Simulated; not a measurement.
TaP: band structure with BLYP

TaP:

```xyz
4
Lattice="-1.6625 1.6625 5.7007 1.6625 -1.6625 5.7007 1.6625 1.6625 -5.7007" Properties=species:S:1:pos:R:3 pbc="T T T"
Ta    0.0000    0.0000    8.5463
Ta    1.6625    0.0000    5.6960
P     0.0000    0.0000    1.8974
P     0.0000    1.6625    4.7477
```

The cell is a database's computed one.

```yaml
Program: an electronic-structure code
Task: band structure
Functional: BLYP
Potentials_or_basis: built-in PAW
Cutoff: "420 eV (not typed: the program's choice for these potentials)"
k_mesh: 11 × 11 × 11
Occupations: fermi-dirac, width 0.05 eV
Spin: no spin polarisation
Path: "[[\"G\", \"X\", \"Y\", \"S\", \"G\", \"Z\", \"S1\", \"N\", \"P\", \"Y1\", \"Z\"], [\"X\", \"P\"]]"
Points_for_each_segment_of_the_path: 14
```

* Pressure: 10.4 GPa
* Largest force: 0.004 eV/Å
* Band gap on the k mesh: none (metal or under the smearing width)

Forces in eV/Å, atoms in the order of the input:
```
Ta   0.000  0.000 -0.004
Ta   0.000  0.000 -0.004
P    0.000  0.000  0.004
P    0.000  0.000  0.004
```

Stress tensor (GPa, compression positive):
```
10.57  0.00  0.00
 0.00 10.57  0.00
 0.00  0.00 10.17
```

Levels at the corners of the path, in eV from the Fermi level:
```tsv
point	band 15	band 16	band 17	band 18	band 19	band 20	band 21	band 22
Γ	-2.36	-1.91	-1.62	-1.62	1.04	1.96	2.62	3.23
X	-3.21	-3.21	-0.86	-0.86	3.43	3.43	3.59	3.59
Y	-3.19	-3.19	-0.89	-0.89	3.19	3.19	3.52	3.52
S	-2.53	-2.49	-1.74	-0.11	0.05	1.91	2.51	2.98
Γ	-2.36	-1.91	-1.62	-1.62	1.04	1.96	2.62	3.23
Z	-2.90	-2.90	-0.88	-0.88	1.46	1.46	2.74	2.74
S1	-2.53	-2.49	-1.74	-0.11	0.05	1.91	2.51	2.98
N	-2.55	-2.28	-1.67	-0.27	0.14	1.51	2.57	2.99
P	-3.25	-3.25	-0.85	-0.85	3.43	3.43	3.60	3.60
Y1	-3.19	-3.19	-0.89	-0.89	3.19	3.19	3.52	3.52
Z	-2.90	-2.90	-0.88	-0.88	1.46	1.46	2.74	2.74
X	-3.21	-3.21	-0.86	-0.86	3.43	3.43	3.59	3.59
P	-3.25	-3.25	-0.85	-0.85	3.43	3.43	3.60	3.60
```

Wall time 14 s on 2 threads of Intel(R) Xeon(R) Platinum 8175M CPU @ 2.50GHz (Skylake/Cascade Lake), on a shared host, peak memory 0.54 GiB.

Caveat: spin-orbit coupling is left out, which moves the levels of the heavy elements; the PAW data sets come from PBE, with cores solved anew for the run's functional, which leaves a small shift of forces and pressure.
